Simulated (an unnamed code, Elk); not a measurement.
CaPd by two all-electron programs

```
Ca Pd
1.0
     3.50569    0.00000    0.00000
     0.00000    3.50569    0.00000
     0.00000    0.00000    3.50569
Ca Pd
1 1
Cartesian
  0.0000 0.0000 0.0000
  1.7528 1.7528 1.7528
```

Atom numbers follow the list: Ca1, Pd2.

Structure from Materials Project entry mp-213 (possibly hypothetical), not relaxed further.

Spin polarisation is left out, and whether a magnetic state lies lower isn't shown here.

Methods: DFT, PBE, all-electron LAPW, scalar-relativistic (unnamed code); DFT, PBE, all-electron APW+lo, Dirac cores, scalar-relativistic bands (Elk 11.2.3 with local patches).

For LAPW: a Γ-centred 12×12×12 k mesh, Fermi–Dirac smearing of 0.05 eV, basis error target 0.25 meV/atom, no spin polarisation. Elk uses a Γ-centred 9×9×9 k mesh, Fermi–Dirac smearing of 0.0816 eV, R·Kmax = 8 on the mean sphere radius, lmax = 10; local orbitals for empty d or f shells were added to the species files.

Levels are in eV from the Fermi level of each run, named by the unnamed code's filling and matched by band index.

(1) Give the gap or its absence and band levels at some symmetry points as each program finds them.

(2) How closely do the listed levels (all under 8 eV) agree, and where least?

Answers

(1) Gap: none: bands cross the Fermi level, a metal.
| quantity | unnamed code | Elk | difference |
| --- | --- | --- | --- |
| third level below zero at X (0.000, 0.500, 0.000) | -1.832 | -1.891 | -0.059 |
| highest filled level at X (0.000, 0.500, 0.000) | -0.324 | -0.383 | -0.059 |
| lowest empty level at X (0.000, 0.500, 0.000) | 2.284 | 2.252 | -0.032 |
| third level below zero at Γ (0.000, 0.000, 0.000) | -1.974 | -2.032 | -0.058 |
| lowest empty level at Γ (0.000, 0.000, 0.000) | 3.020 | 2.981 | -0.039 |
| third level below zero at M (0.500, 0.500, 0.000) | -2.492 | -2.547 | -0.055 |
| highest filled level at M (0.500, 0.500, 0.000) | -1.400 | -1.458 | -0.058 |
| lowest empty level at M (0.500, 0.500, 0.000) | 0.236 | 0.182 | -0.054 |
| third empty level at M (0.500, 0.500, 0.000) | 1.481 | 1.429 | -0.052 |

(2) On average within 52 meV; the largest difference is 59 meV, for the third level below zero at X (0.000, 0.500, 0.000). Mesh, smearing or basis can differ between the runs, so the differences give a measure of numerical error and don't rank the programs.

Wall times with 2 atoms in the input: unnamed code, 28 s on one thread (processor not recorded). Time covers all that its run computed. The unnamed code was a development build.
